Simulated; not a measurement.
A 3-atom cell of Cs₂O started from a crystallographic database, relaxed with r2SCAN in a PAW code. Space group R-3m (No. 166), trigonal; a = 4.188 Å, c = 20.270 Å in the conventional setting, 34.20 Å³ an atom. Around Cs lie 3 O at 2.85 Å; around O lie 6 Cs at 2.85 Å.

The axes x, y and z are those of this cell:
```xyz
3
Lattice="2.0938 1.2089 6.7568 -2.0938 1.2089 6.7568 0.0000 -2.4177 6.7568" Properties=species:S:1:pos:R:3 pbc="T T T"
Cs    0.0000    0.0000    5.2468
Cs    0.0000    0.0000   15.0235
O     0.0000    0.0000    0.0000
```

Unstrained: The PBE gap is indirect, 0.980 eV (L to Γ), below the direct gap of 1.524 eV at Γ. With r2SCAN the valence top lies at L and the conduction bottom at Γ, 1.316 eV higher; the smallest vertical gap, at Γ, is 1.877 eV. Meshes: PBE 8×8×8, r2SCAN 8×8×8. Strains are changes of length per length. After each strain the atoms were relaxed again with r2SCAN within the symmetry that the strain leaves, so tilts or polar shifts that break it weren't tested; points keep the names that they have in the unstrained zone. Calculated for a static, non-magnetic cell.

Question: Apply uniaxial +1.17 % along y, other directions held. How far does the gap move, against the unstrained cell?

Answer: PBE: the gap goes from 0.980 to 0.938 eV (-0.042 eV). r2SCAN: the gap goes from 1.316 to 1.268 eV (-0.048 eV). The r2SCAN energy rises by 0.3 meV an atom.

The runs are scalar-relativistic, without spin-orbit coupling.

Cost: 7 timed runs behind this (inputs of 3 atoms) took 4.4 to 59 s of wall time each (median 24 s), on 2 to 4 threads of Arm Neoverse N1 or Intel Xeon Platinum 8375C (Ice Lake). For example: PBE band structure, 4.4 s on 2 threads; PBE single point, 9.8 s on 4 threads; PBE relaxation, 25 s on 2 threads; r2SCAN relaxation, 59 s on 2 threads. This isn't a like-for-like benchmark. The hosts were shared with other jobs. The program was a development build.
